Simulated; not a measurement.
# Ta2C (P-3m1): single point with PBE

Aim: the single point of Ta2C with PBE.

Everything below comes from runs of the program. Logs are shortened: lines on timing, memory, paths and dates and some standing lists are left out, and cuts for length are marked.

### 1 The structure

Symmetry: P-3m1, No. 164, trigonal system. Conventional cell: a = 3.106 Å, b = 3.106 Å, c = 4.946 Å, α = 90.00°, β = 90.00°, γ = 120.00°. Ta (site symmetry 3m) is surrounded by 3 C at 2.18 Å. C (site symmetry -3m) is surrounded by 6 Ta at 2.18 Å.

### 2 Single point, PBE

Input file input.yaml:

```yaml
crystal:
  lattice:
    - [3.1059, 0.0, 0.0]
    - [-1.55295, 2.6897883016, 0.0]
    - [0.0, 0.0, 4.9464]
  atoms:
    - { symbol: Ta, position: [0.6666666667, 0.3333333333, 0.74799] }
    - { symbol: Ta, position: [0.3333333333, 0.6666666667, 0.25201] }
    - { symbol: C, position: [0.0, 0.0, 0.0] }
kpoints:
  mp_grid: { grid: [7, 7, 4] }
scf:
  occupations: { method: fermi_dirac, width: 0.02 }
hamiltonian:
  xc: pbe
  pseudopotentials: { kind: all_electron, lapw: { basis_error: 0.003 } }
output:
  forces: true
  stress: true
  eigenvalues: true
```

Potentials or basis: all-electron LAPW, scalar-relativistic.

Launch:

```sh
dft run input.yaml --threads 2 --pin off --max-ram 6144MiB --backend cpu --events-out ev --progress --plain --runs-dir out
```

Standard output:

```text
Warning: RAYON_NUM_THREADS=2 ignored (pool sized by the plan → 2); use --threads N
LAPW: plane waves up to 8.873 Å⁻¹, error target 3.0e-3 eV per atom; small_component_spin mean_spin; C in spheres of 0.889 Å, 6 of its electrons in bands, Dirac shells []; Ta in spheres of 1.295 Å, 43 of its electrons in bands, Dirac shells [] (how accurate: hamiltonian.pseudopotentials.lapw.basis_error, Limitations)
Engine: dft, x86_64-unknown-linux-gnu
Pseudopotentials: kind: all_electron
Pseudopotential: Ta, LAPW, valence charge 43, lapw/all_electron/scalar/gaussian/Ta, Koelling and Harmon's equation, gaussian nucleus
Pseudopotential: C, LAPW, valence charge 6, lapw/all_electron/scalar/gaussian/C, Koelling and Harmon's equation, gaussian nucleus
Functional definition: PBE
  parameter kappa = 0.804
  parameter beta = 0.06672455060314922
  exchange = pbe_x(kappa = kappa, mu = beta*pi^2/3)
  correlation = pbe_c(beta = beta)
Crystal: 3 atoms, lattice volume = 41.323 Å³
Basis set: ecut = 299.9503759530079 eV, 511 PW (Γ), exchange–correlation at level 2
Bands: 56, of which v1, the nominal top of the filled ones, is band 46 counted from 1 (45 counted from 0)
Symmetry: 12 space group operations
Space group: P-3m1 (ITA 164), of the structure as read, at distance tolerance 3.5e-5 Å
k-points: 28 of 196
Non-local potential: Ta, projectors of the file, none
Non-local potential: C, projectors of the file, none
Initial density: superposition of atomic densities (chi_scale 0.1, normalization cell, long waves kept (reshape's long-wave potential 0.05 eV rms))
Initial wavefunctions: plane waves of lowest kinetic energy (no species holds an atomic orbital)
Functional: x = pbe(κ = 0.804, μ = 0.2195149727645171), c = pbe(β = 0.06672455060314922)
iter 1 solved again at ethr=7.71e-3 eV; its pass at ethr=1.00e-1 eV (dr2=7.09e0 eV) is discarded
SCF iter   1: F=—  HF=-850179.236039 eV  |F-HF|=—  |Δ(HF+E_count)|=         —  Δρ=1.05e-1  dr2=7.09e0  ethr=7.71e-3  ⟨swp⟩=2.0  Hψ=9444  notcnv=0
preconditioner: auto → Resta (q_TF=auto, 3.118 Å⁻¹)  ε∞=4.2  [insulator: Δε(μ)=0.090 eV  Ē_g=23.758 eV  σ=0.020 eV  W_gap=0.50  n_scr=22 (ndim 8)  ℏωp=42.4 eV  f_vac=0.000  D(μ)=0.84/eV (n_scr^D=2)  ε∞_Penn≈4.2]
iter 2 solved again at ethr=1.76e-4 eV; its pass at ethr=7.71e-3 eV (dr2=1.62e-1 eV) is discarded
SCF iter   2: F=—  HF=-850176.965397 eV  |F-HF|=—  |Δ(HF+E_count)|=    2.27e0  Δρ=2.18e-2  dr2=1.62e-1  ethr=1.76e-4  ⟨swp⟩=2.0  Hψ=8265  notcnv=0
preconditioner: auto → Kerker (q_TF=auto, 3.118 Å⁻¹)  [metal: Δε(μ)=0.021 eV  Ē_g=24.853 eV  σ=0.020 eV  W_gap=0.26  n_scr=22 (ndim 8)  ℏωp=42.4 eV  f_vac=0.000  D(μ)=0.87/eV (n_scr^D=2)]
SCF iter   3: F=—  HF=-850176.925450 eV  |F-HF|=—  |Δ(HF+E_count)|=         —  Δρ=2.04e-2  dr2=1.97e-1  ethr=1.76e-4  ⟨swp⟩=3.0  Hψ=5069  notcnv=0
the basis was enlarged: its passes take 222.8 KiB over the memory plan, 2 of 2 planned eigensolver slots
SCF iter   4: F=—  HF=-850176.923304 eV  |F-HF|=—  |Δ(HF+E_count)|=   2.15e-3  Δρ=1.00e-2  dr2=4.95e-2  ethr=1.76e-4  ⟨swp⟩=2.0  Hψ=4545  notcnv=0
SCF iter   5: F=—  HF=-850176.898020 eV  |F-HF|=—  |Δ(HF+E_count)|=   2.53e-2  Δρ=3.65e-3  dr2=7.28e-3  ethr=5.39e-5  ⟨swp⟩=2.2  Hψ=4823  notcnv=0
SCF iter   6: F=—  HF=-850176.898750 eV  |F-HF|=—  |Δ(HF+E_count)|=   7.31e-4  Δρ=1.19e-3  dr2=9.01e-4  ethr=7.91e-6  ⟨swp⟩=2.0  Hψ=4655  notcnv=0
SCF iter   7: F=—  HF=-850176.898661 eV  |F-HF|=—  |Δ(HF+E_count)|=   8.93e-5  Δρ=4.44e-4  dr2=1.37e-4  ethr=9.79e-7  ⟨swp⟩=3.0  Hψ=4670  notcnv=0
SCF iter   8: F=—  HF=-850176.898634 eV  |F-HF|=—  |Δ(HF+E_count)|=   2.72e-5  Δρ=1.30e-4  dr2=6.34e-6  ethr=1.49e-7  ⟨swp⟩=2.0  Hψ=4594  notcnv=0
SCF iter   9: F=—  HF=-850176.898632 eV  |F-HF|=—  |Δ(HF+E_count)|=   2.22e-6  Δρ=4.84e-5  dr2=1.95e-6  ethr=6.90e-9  ⟨swp⟩=3.0  Hψ=4691  notcnv=0
SCF iter  10: F=-850176.898631 eV  HF=-850176.898631 eV  |F-HF|=4.40e-8  |Δ(HF+E_count)|=   4.23e-7  Δρ=1.31e-5  dr2=7.84e-8  ethr=2.12e-9  ⟨swp⟩=3.0  Hψ=4691  notcnv=0
SCF 1 converged in 10 iterations: F = -850176.898631 eV  dr2 = 7.84e-8
SCF converged after 10 iterations
Free energy (F): -850176.898631 eV
Harris-Foulkes:  -850176.898631 eV  (|F-HF|=4.40e-8)
Internal energy: -850176.897536 eV  (E = F + TS)
E sigma→0 (E₀):  -850176.898083 eV
Entropy (-TS):   -0.001096 eV (-0.365 meV/atom)
Fermi energy:    23.926468 eV
--- Per-component energies (eV) ---
  E_band       = -8701.145008
  E_kinetic    = 948908.257374
  E_xc         = -17395.048630
  E_electrostatic = -1781690.106279  (all electrons and nuclei)
  E_smearing   = -0.001096  (= −TS)
  E_closure    = 0.000000  (closes the sum)
  E_atoms      = -850146.371937  (free atoms, spherical and without spin; not in F)
  Σ components = -850176.898631   (vs F -850176.898631, Δ=0.00e0)
  Basis errors (estimates in eV, not in F): energy 1.1e-3 per atom: plane waves 1.0e-3 (5.9e-4 summed), levels above the bands 1.5e-264, relativity 1.1e-7, radial functions 8.3e-5, core shells 3.0e-7; eigenvalues (radial functions only) 1.1e-5; not estimated: angular momenta, meshes, grids; target (lapw.basis_error) 3.0e-3; muffin-tin radii C 0.889 Å, Ta 1.295 Å
--- Forces (eV/Å), atoms counted from 1 ---
  atom   1  Ta     0.00000000    -0.00000000    -0.43390860
  atom   2  Ta    -0.00000000     0.00000000     0.43390860
  atom   3  C      0.00000000    -0.00000000     0.00000000
  max |Σ_I F_I| component: 3.70e-17 eV/Å
--- Stress (GPa, compression-positive) ---
        4.187487       0.000000       0.000000
        0.000000       4.187487       0.000000
        0.000000       0.000000       4.118566
  P = ⅓ Tr σ = 4.1645 GPa (41.645 kbar)
--- Band table (eV; the first three rows and the last of 28) ---
  k-point 0: bands = ["-371.2376", "-371.2376", "-371.2376", "-371.2376", "-371.2208", "-371.2208", "-241.5691", "-192.7988", "-192.7988", "-192.7988", "-192.7988", "-192.7779", "-192.7779", "-192.7779", "-192.7779", "-192.7769", "-192.7769", "-43.9101", "-43.8429", "-10.8914", "-10.2183", "-10.2183", "-10.1077", "-10.1077", "-10.0201", "4.2864", "4.2918", "4.3132", "4.3132", "4.3155", "4.3259", "4.3259", "4.3352", "4.3352", "4.3414", "4.3417", "4.3437", "4.3559", "4.3559", "10.9321", "17.0948", "20.3200", "20.3200", "20.8819", "23.9197", "24.4392", "24.4392", "25.0661", "25.0661", "26.3094", "26.3094", "26.7930", "31.2902", "32.5560", "32.5560", "34.4936"]
  k-point 1: bands = ["-371.2376", "-371.2376", "-371.2376", "-371.2376", "-371.2208", "-371.2208", "-241.5691", "-192.7988", "-192.7988", "-192.7988", "-192.7988", "-192.7779", "-192.7779", "-192.7779", "-192.7779", "-192.7769", "-192.7769", "-43.9003", "-43.8528", "-10.7721", "-10.2023", "-10.2023", "-10.1542", "-10.1238", "-10.1238", "4.2857", "4.2901", "4.3095", "4.3095", "4.3199", "4.3199", "4.3204", "4.3390", "4.3417", "4.3433", "4.3433", "4.3433", "4.3580", "4.3580", "11.1587", "16.6994", "20.1931", "20.1931", "21.2766", "23.3200", "23.9902", "23.9902", "25.7200", "25.7200", "27.0252", "27.0252", "27.5505", "29.9295", "31.2560", "31.2560", "35.5406"]
  k-point 2: bands = ["-371.2376", "-371.2376", "-371.2376", "-371.2376", "-371.2208", "-371.2208", "-241.5691", "-192.7988", "-192.7988", "-192.7988", "-192.7988", "-192.7779", "-192.7779", "-192.7779", "-192.7779", "-192.7769", "-192.7769", "-43.8767", "-43.8765", "-10.5091", "-10.4319", "-10.1677", "-10.1677", "-10.1586", "-10.1586", "4.2867", "4.2867", "4.3087", "4.3087", "4.3131", "4.3131", "4.3280", "4.3333", "4.3425", "4.3425", "4.3526", "4.3526", "4.3566", "4.3566", "11.4133", "16.2889", "20.0817", "20.0817", "22.1461", "22.3410", "23.6636", "23.6636", "26.8571", "26.8571", "27.4000", "27.4000", "28.2155", "29.1099", "29.8681", "29.8681", "35.1421"]
  k-point 27: bands = ["-371.2376", "-371.2376", "-371.2376", "-371.2376", "-371.2208", "-371.2208", "-241.5691", "-192.7988", "-192.7988", "-192.7988", "-192.7988", "-192.7779", "-192.7779", "-192.7779", "-192.7779", "-192.7769", "-192.7769", "-43.8372", "-43.8372", "-10.7591", "-10.7398", "-10.5461", "-10.5190", "-10.1837", "-10.1818", "4.3032", "4.3036", "4.3156", "4.3213", "4.3235", "4.3237", "4.3270", "4.3305", "4.3311", "4.3345", "4.3369", "4.3384", "4.3489", "4.3517", "12.8076", "18.0640", "18.4488", "19.7135", "22.4690", "22.6448", "22.7980", "24.8049", "25.7429", "27.4900", "28.4366", "29.3734", "30.6331", "31.2985", "32.1597", "32.9207", "35.1255"]
```

It took 10 s on 2 threads of Intel Xeon Platinum 8259CL at 2.50GHz (Skylake/Cascade Lake), shared host; peak memory 0.4 GiB.

Results:

| Property | Result |
| --- | --- |
| Free energy | -850176.8986 eV |
| Pressure | 4.2 GPa |
| Largest force | 0.434 eV/Å |
| Band gap on the k mesh | none (metal or under the smearing width) |

Forces in eV/Å, atoms in the order of the input:
```
Ta   0.000  0.000 -0.434
Ta   0.000  0.000  0.434
C    0.000  0.000  0.000
```

Caveat: the k mesh is thin for a metal, which can move the energy by tens of meV per atom. The run has no spin-orbit coupling, so splittings on Ta are missing.
